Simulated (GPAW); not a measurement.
# Bi2O3 (P-3m1) in GPAW: reference runs, part 2 of 2

GPAW 26.7.0. The steps go on from the part before.

**3. Single point, PBE**

Input file run.py:

```python
from ase import Atoms
from ase.dft.bandgap import bandgap
from ase.io import write
from ase.units import Bohr, GPa
from gpaw import GPAW, PW
from gpaw.elf import elf_from_dft_calculation

atoms = Atoms(['Bi', 'Bi', 'O', 'O', 'O'],
              cell=[[3.8535231672, 0.0, 0.0],
                    [-1.9267615836, 3.3372489569, 0.0],
                    [0.0, 0.0, 5.9272598622]],
              scaled_positions=[[0.3333333333, 0.6666666667, 0.24351765],
                                [0.6666666667, 0.3333333333, 0.75648235],
                                [0.0, 0.0, 0.0],
                                [0.3333333333, 0.6666666667, 0.63151871],
                                [0.6666666667, 0.3333333333, 0.36848129]],
              pbc=True)

calc = GPAW(mode=PW(800),
            xc='PBE',
            kpts={'size': (8, 8, 5), 'gamma': True},
            occupations={'name': 'fermi-dirac', 'width': 0.05},
            nbands=39,
            convergence={'density': 1e-05, 'energy': 1e-05},
            maxiter=150,
            txt='gpaw.txt')
atoms.calc = calc
energy = atoms.get_potential_energy()
forces = atoms.get_forces()
stress = atoms.get_stress()
calc.write('gs.gpw')
write('result.traj', atoms)
print(f'Energy: {energy:.6f} eV')
print('Forces (eV/A):')
print(forces.round(4))
print('Stress (GPa):', (stress / GPa).round(3))
print('Fermi level:', round(calc.get_fermi_level(), 4), 'eV')
print(f'Gap: {bandgap(calc)[0]:.4f} eV, direct: {bandgap(calc, direct=True)[0]:.4f} eV')

# fields on the real-space grid
write('density.cube', atoms, data=calc.get_pseudo_density() * Bohr**3)
write('potential.cube', atoms, data=calc.get_electrostatic_potential())
write('elf.cube', atoms, data=elf_from_dft_calculation(calc).data)
```

Potentials or basis: GPAW PAW data sets (gpaw-data 1.2.1), pw.

Launch:

```bash
$ OMP_NUM_THREADS=1 python run.py
```

gpaw.txt:

```text
__  _  _
 | _ |_)|_||  |
 |__||  | ||/\| - 26.7.0

Input parameters:
  mode=PW(ecut=800.0),
  convergence={'density': 1e-05, 'energy': 1e-05},
  kpts=MonkhorstPack(size=(8, 8, 5), gamma=True),
  maxiter=150,
  nbands=39,
  occupations=Occupations(name='fermi-dirac', width=0.05),
  xc=XC(name='PBE')

Diagonalizing LCAO Hamiltonian
Converting LCAO to pw mode

             Bi
         O

         Bi  O

       O

Atoms  # Å, Bohr magnetons
|   | symbol |         x |        y |        z |    initial magnetic moments |
|---|--------|-----------|----------|----------|-----------------------------|
| 0 |     Bi | -0.000000 | 2.224833 | 1.443392 | ( 0.0000,  0.0000,  0.0000) |
| 1 |     Bi |  1.926762 | 1.112416 | 4.483867 | ( 0.0000,  0.0000,  0.0000) |
| 2 |      O |  0.000000 | 0.000000 | 0.000000 | ( 0.0000,  0.0000,  0.0000) |
| 3 |      O | -0.000000 | 2.224833 | 3.743176 | ( 0.0000,  0.0000,  0.0000) |
| 4 |      O |  1.926762 | 1.112416 | 2.184084 | ( 0.0000,  0.0000,  0.0000) |

Unit cell  # Å
| periodic |         x |        y |        z |  lengths |     angles |
|----------|-----------|----------|----------|----------|------------|
|      yes |  3.853523 | 0.000000 | 0.000000 | 3.853523 |  90.000000 |
|      yes | -1.926762 | 3.337249 | 0.000000 | 3.853523 |  90.000000 |
|      yes |  0.000000 | 0.000000 | 5.927260 | 5.927260 | 120.000000 |

Number of symmetries: 12
Symmetry operations  # r_c * U_cc + t_c -> r_c
|    | kind |            matrix            |
|----|------|------------------------------|
|  0 |  σ   |  1, 1, 0,  0,-1, 0,  0, 0, 1 |
|  1 |  S6  |  1, 1, 0, -1, 0, 0,  0, 0,-1 |
|  2 |  E   |  1, 0, 0,  0, 1, 0,  0, 0, 1 |
|  3 |  C2  |  1, 0, 0, -1,-1, 0,  0, 0,-1 |
|  4 |  C2  |  0, 1, 0,  1, 0, 0,  0, 0,-1 |
|  5 |  C3  |  0, 1, 0, -1,-1, 0,  0, 0, 1 |
|  6 |  S6  |  0,-1, 0,  1, 1, 0,  0, 0,-1 |
|  7 |  σ   |  0,-1, 0, -1, 0, 0,  0, 0, 1 |
|  8 |  σ   | -1, 0, 0,  1, 1, 0,  0, 0, 1 |
|  9 |  i   | -1, 0, 0,  0,-1, 0,  0, 0,-1 |
| 10 |  C3  | -1,-1, 0,  1, 0, 0,  0, 0, 1 |
| 11 |  C2  | -1,-1, 0,  0, 1, 0,  0, 0,-1 |

BZ-sampling:
  Number of BZ points: 320
  Number of IBZ points: 40

  Monkhorst-Pack size: [8, 8, 5]
  Monkhorst-Pack shift: [0.0625, 0.0625, 0.0]

K-points  # in reciprocal-cell coordinates
|     |                                coordinates |     weight |
|-----|--------------------------------------------|------------|
|   0 | (  0.00000000,   0.00000000,   0.00000000) | 0.00312500 |
|   1 | (  0.00000000,   0.00000000,   0.20000000) | 0.00625000 |
|   2 | (  0.00000000,   0.00000000,   0.40000000) | 0.00625000 |
|   3 | (  0.12500000,   0.00000000,  -0.40000000) | 0.01875000 |
|   4 | (  0.12500000,   0.00000000,  -0.20000000) | 0.01875000 |
|   5 | (  0.12500000,   0.00000000,   0.00000000) | 0.01875000 |
|   6 | (  0.12500000,   0.00000000,   0.20000000) | 0.01875000 |
|   7 | (  0.12500000,   0.00000000,   0.40000000) | 0.01875000 |
|   8 | (  0.25000000,  -0.12500000,   0.00000000) | 0.01875000 |
|   9 | (  0.25000000,  -0.12500000,   0.20000000) | 0.03750000 |
| ... |                                            |            |
|  39 | (  0.50000000,   0.50000000,   0.40000000) | 0.01875000 |

Plane wave coefficients: 3934
Cutoff: 800.0 eV

Spin-components: 1 (collinear spins)
Bands:           39
Projectors:      27
Spin-degeneracy: 2
Datatype:        complex128

Parallelization:
  kpt:    1
  domain: 1
  band:   1

Density:
  Valence electrons: 48.0
  Components: 1
  Grid points: [27 27 40]
  Charge: 0.0  # |e|

Potential:
  Grid points: [27 27 40]

species:
  Bi:
    name:    Bismuth
    Z:       83.0
    valence: 15
    core:    68
    charge:  0.0  # [|e|]
    compensation charges:
      type: gauss
      rc: 0.38  # [Å]
      lmax: 2
    cutoffs:
      filter: 2.23  # [Å]
      core: 2.33  # [Å]
    projectors
    | kind |    occ | energy [eV] | rcut [Å] |
    |------|--------|-------------|----------|
    |   6s |  2.000 |     -14.385 |    1.286 |
    |   6p |  3.000 |      -4.580 |    1.275 |
    |   5d | 10.000 |     -27.119 |    1.349 |
    |    s |        |      12.827 |    1.286 |
    |    p |        |      22.631 |    1.275 |
    |    d |        |       0.093 |    1.349 |

    Using partial waves for Bi as LCAO basis

  O:
    name:    Oxygen
    Z:       8.0
    valence: 6
    core:    2
    charge:  0.0  # [|e|]
    compensation charges:
      type: gauss
      rc: 0.21  # [Å]
      lmax: 2
    cutoffs:
      filter: 1.17  # [Å]
      core: 0.83  # [Å]
    projectors
    | kind |    occ | energy [eV] | rcut [Å] |
    |------|--------|-------------|----------|
    |   2s |  2.000 |     -23.961 |    0.688 |
    |   2p |  4.000 |      -9.029 |    0.598 |
    |    s |        |       3.251 |    0.688 |
    |    p |        |      18.182 |    0.598 |
    |    d |        |       0.000 |    0.619 |

    Using partial waves for O as LCAO basis

Reference energy: -1175819.322809  # eV

eigensolver:
  PPCG
  Converge bands: occupied
  niter=2

density mixing:
  MSR1-Mixer
  Pratt-step length: 0.05
  Maximum mixing coefficient: 0.75
  Old densities: 10
  SVD Regularization: 0.005
  Good broyden scale: 1.0
  Trust region scale: 1.0
  Backstep threshold: 4.0
  History deletion threshold: 6.0
  Fourier metric: weight=20.0, sigma=0.015

occupation numbers:
  Fermi-Dirac:
    width: 0.0500  # eV

poisson solver:
  ecut: 6400.0  # eV

xc functional:
  name: PBE with 2 nearest neighbor stencil

convergence criteria:
- Maximum integral of absolute [dens]ity change: 1e-05 electrons / valence electron
- Maximum [total energy] change in last 3 cyles: 1e-05 eV / valence electron
- Maximum integral of absolute [eigenst]ate change: 4e-08 eV^2 / valence electron
maximum number of iterations: 150

SCF iterations
|iter     | |      energy | eigst |  dens |
|---------|-|-------------|-------|-------|
|iter:   1| |  -36.263452 | +0.13 |       |
|iter:   2| |  -34.485494 | -1.64 | -0.88 |
|iter:   3| |  -30.545530 | -1.12 | -0.95 |
|iter:   4| |  -30.528439 | -3.01 | -1.52 |
|iter:   5| |  -30.529986 | -3.36 | -1.73 |
|iter:   6| |  -30.527143 | -4.04 | -2.44 |
|iter:   7| |  -30.526858 | -4.88 | -2.75 |
|iter:   8| |  -30.526967c| -5.65 | -3.22 |
|iter:   9| |  -30.526974c| -6.71 | -3.94 |
|iter:  10| |  -30.526975c| -7.63c| -4.62 |
|iter:  11| |  -30.526975c| -7.93c| -5.26c|

Converged in 11 steps
Energy contributions relative to reference atoms: (reference = -1175819.322809)

Energy contributions:
  Kinetic:          77.917453
  Coulomb:         -72.889170
  Zero:             -2.683688
  External:          0.000000
  Xc:              -32.871570
  Entropy:          -0.000000
  Spinorbit:         0.000000
  ----------------------------
  Free energy:     -30.526975
  Extrapolated:    -30.526975

dipole moment: (-5.423774, -9.394252, -16.685052)  # |e|*Ang

Fermi level: 8.182
Eigenvalues  # (at kpt = [0.000, 0.000, 0.000])
| band index |      eig [eV] | occ [0-2] |
|------------|---------------|-----------|
|          0 |       -15.381 |     2.000 |
|        ... |               |           |
|         16 |         3.496 |     2.000 |
|         17 |         3.496 |     2.000 |
|         18 |         4.839 |     2.000 |
|         19 |         4.839 |     2.000 |
|         20 |         5.355 |     2.000 |
|         21 |         5.355 |     2.000 |
|         22 |         5.448 |     2.000 |
|         23 |         7.156 |     2.000 |
|         24 |         9.783 |     0.000 |
|         25 |        11.741 |     0.000 |
|         26 |        11.741 |     0.000 |
|         27 |        12.137 |     0.000 |
|         28 |        12.137 |     0.000 |
|         29 |        13.070 |     0.000 |
|         30 |        16.712 |     0.000 |
|         31 |        18.314 |     0.000 |
|        ... |               |           |
|         38 |        23.673 |     0.000 |

Gap: 1.281 eV
Transition (v -> c):
  (s=0, k=37, n=23, [0.50, 0.50, 0.00]) -> (s=0, k=39, n=24, [0.50, 0.50, 0.40])
Direct/indirect transitions are different
Direct gap: 1.697 eV
Transition at: (s=0, k=39, n=23, [0.50, 0.50, 0.40])

Forces  # eV/Ang
|        x |        y |        z |
|----------|----------|----------|
| -0.00000 |  0.00000 | -0.16805 |  # Bi   0
|  0.00000 | -0.00000 |  0.16805 |  # Bi   1
| -0.00000 |  0.00000 |  0.00000 |  # O    2
| -0.00000 |  0.00000 |  0.01899 |  # O    3
|  0.00000 |  0.00000 | -0.01899 |  # O    4

Stress tensor  # eV/Ang^3
|         x |         y |         z |
|-----------|-----------|-----------|
| -0.026399 |  0.000000 |  0.000000 |
|  0.000000 | -0.026399 |  0.000000 |
|  0.000000 |  0.000000 | -0.027241 |

# Writing to gs.gpw (mode='')
```

Run time: 2.3 min. Hardware: 1 thread of Arm Neoverse V1, shared host; peak memory 0.31 GiB.

What came out:

| Item | Value |
| --- | --- |
| Free energy | -30.5270 eV |
| Pressure | 4.3 GPa |
| Largest force | 0.168 eV/Å |
| Band gap on the k mesh | 1.28 eV, indirect (least direct gap 1.70 eV) |

Forces on the atoms (eV/Å):
```
Bi   0.000  0.000 -0.168
Bi   0.000  0.000  0.168
O    0.000  0.000  0.000
O    0.000  0.000  0.019
O    0.000  0.000 -0.019
```

Levels at points of the mesh, in eV from the valence-band top:
| k point | band 22 | band 23 | band 24 | band 25 | band 26 | band 27 |
| --- | --- | --- | --- | --- | --- | --- |
| (0.00, 0.00, 0.00) | -2.20 | -2.10 | -0.39 | 2.23 | 4.19 | 4.19 |
| (0.50, 0.50, 0.00) | -2.07 | -1.75 | 0.00 | 2.83 | 4.19 | 5.17 |

Caveat: spin-orbit coupling is left out, which as a rule narrows the gap of such compounds by several tenths of an eV; an odd mesh through Γ misses points on the zone boundary, where band edges often lie.
